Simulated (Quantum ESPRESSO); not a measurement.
## AlP in Quantum ESPRESSO: the effect of strain

Crystal: AlP.

```xyz
2
Lattice="0.0000 2.6165 2.7255 2.6165 0.0000 2.7255 2.6165 2.6165 0.0000" Properties=species:S:1:pos:R:3 pbc="T T T"
P     3.9247    3.9247    4.0882
Al    0.0000    0.0000    0.0000
```

Alike in all runs:

| Item | Value |
| --- | --- |
| Program | Quantum ESPRESSO 7.5 |
| Task | relaxation of the atoms |
| Functional | PBE |
| Potentials or basis | SSSP 1.3 efficiency PBE |
| Cutoff | 748 eV |
| Density cutoff | 5987 eV |
| k mesh | 8 × 8 × 8 |
| Occupations | fermi-dirac, width 0.05 eV |
| Spin | no spin polarisation |
| Kind of strain | biaxial_xy |
| Mixing beta | 0.5 |
| Most SCF iterations | 120 |
| SCF threshold | 4e-10 Ry |
| Most ionic steps | 40 |
| Forc conv thr | 0.0004 Ry/bohr |
| Etot conv thr | 1e-05 Ry |

Each run relaxes the cell or the atoms first.

**Question.** One run gave: gap on the mesh 1.52 eV; pressure -0.7 GPa. Which strain did it use?
A. 0.01
B. 0.02
C. -0.02
D. 0.04
E. -0.04

**Answer.** B.

```tsv
strain	gap on the mesh (eV)	pressure (GPa)
-0.04	1.25	11.7
-0.02	1.42	6.9
-0.01	1.50	4.7
0	1.57	2.8
0.01	1.54	1.0
0.02	1.52	-0.7
0.04	1.48	-3.6
```

Caveats: the relaxation stopped at its first step, so nothing moved.

A k mesh can miss the band edges.

Run times: 7 timed runs behind this (PBE relaxation; inputs of 2 atoms) took 22 to 38 s of wall time each (median 29 s), on one thread of Arm Neoverse V1. Launch command: `OMP_NUM_THREADS=1 pw.x -in pw.in > pw.out`. The hosts were shared, so the times are rough.
